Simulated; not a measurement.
# A series in volume scale on Sb

All results are calculated. Periodic Kohn-Sham DFT of a crystal at fixed atoms, scaled to volume_scale times the given cell; pressure positive in compression, energy less spherical unpolarised free atoms, largest_vzz the field gradient of largest size among the nuclei.

The cell before it is scaled or strained (space group Fm-3m, No. 225):
```
Sb
1.0
      0.0000     2.3050     2.3050
      2.3050     0.0000     2.3050
      2.3050     2.3050     0.0000
Sb
1
Direct
  0.00000 0.00000 0.00000
```

Settings of every row: method all-electron LAPW; functional PBE; relativity scalar; k mesh 12x12x12; filling fermi-dirac; smearing width 0.05 eV; basis error target 1 meV/atom; nucleus gaussian.

Atom start moment: 0 on all atoms.

Limits: no spin-orbit coupling on heavy atoms.

```
row  volume scale  V (Å³/atom)  pressure (GPa)  energy less free atoms (eV/atom)
  1          0.94       23.023          15.372                           -3.6229
  2          0.95       23.268          14.099                           -3.6454
  3          0.96       23.513          12.895                            -3.666
  4          0.98       24.003          10.681                            -3.702
  5          0.99       24.248           9.666                           -3.7175
  6             1       24.493           8.709                           -3.7316
  7          1.01       24.738               ?                                 ?
  8          1.02       24.983           6.956                           -3.7555
  9          1.04       25.473           5.392                           -3.7743
 10          1.05       25.718           4.669                            -3.782
 11          1.06       25.963           3.979                           -3.7886
```

Question: what pressure and energy less free atoms should row 7 give?

Worked fit of pressure. Take u = (V_r/V)^(2/3) − 1 with V_r = 24.37 Å³ an atom, which is twice the finite (Eulerian) strain; such expansions in the strain, on which the Birch-Murnaghan equation of state is built, carry the rest volume and the bulk modulus. The shown rows have u = 0.03863, 0.03133, 0.02415, 0.01017, 0.00335, -0.00335, -0.01643, -0.02908, -0.03526, -0.04133. Least squares give pressure = 9.1857 + 142.606 × u + 431.39 × u² + 642 × u³ GPa; a parabola predicts inner rows, each left out in turn, worse (root mean square 0.0086 against 0.0045 GPa). The rows lie off it by -0.003, 0.002, 0.005, 0.000, -0.002, -0.004, 0.000, 0.004, 0.003, -0.004 (root mean square 0.0031 GPa), a smooth pattern that one more power would take up: the form is only approximate. The withheld row has u = -0.00994, so the fit gives 9.1857 + 142.606 × (-0.00994) + 431.39 × (-0.00994)² + 642 × (-0.00994)³ = 7.810 GPa.

The calculation gave 7.807 GPa. The fit lies 0.003 GPa (0.026 % of the column's range) above it; its largest miss of a shown row is 0.005 GPa.

Worked fit of energy less free atoms. Take u = (V_r/V)^(2/3) − 1 with V_r = 24.37 Å³ an atom, which is twice the finite (Eulerian) strain; such expansions in the strain, on which the Birch-Murnaghan equation of state is built, carry the rest volume and the bulk modulus. The shown rows have u = 0.03863, 0.03133, 0.02415, 0.01017, 0.00335, -0.00335, -0.01643, -0.02908, -0.03526, -0.04133. Least squares give energy less free atoms = −3.72471 + 2.0958 × u + 13.652 × u² + 8.3 × u³ eV/atom; a parabola predicts inner rows, each left out in turn, worse (root mean square 0.0001 against 2.7e-05 eV/atom). All shown rows lie on it to the printed digit. The withheld row has u = -0.00994, so the fit gives −3.72471 + 2.0958 × (-0.00994) + 13.652 × (-0.00994)² + 8.3 × (-0.00994)³ = -3.7442 eV/atom.

The calculation gave -3.7442 eV/atom. The fit meets it to the printed digit.

Cost: 11 timed runs behind this took 2.6 to 7.5 s of wall time each (median 3.2 s), on one thread of Intel Xeon 6975P-C (Granite Rapids), where recorded. Some hosts were shared, and the program was a development build.
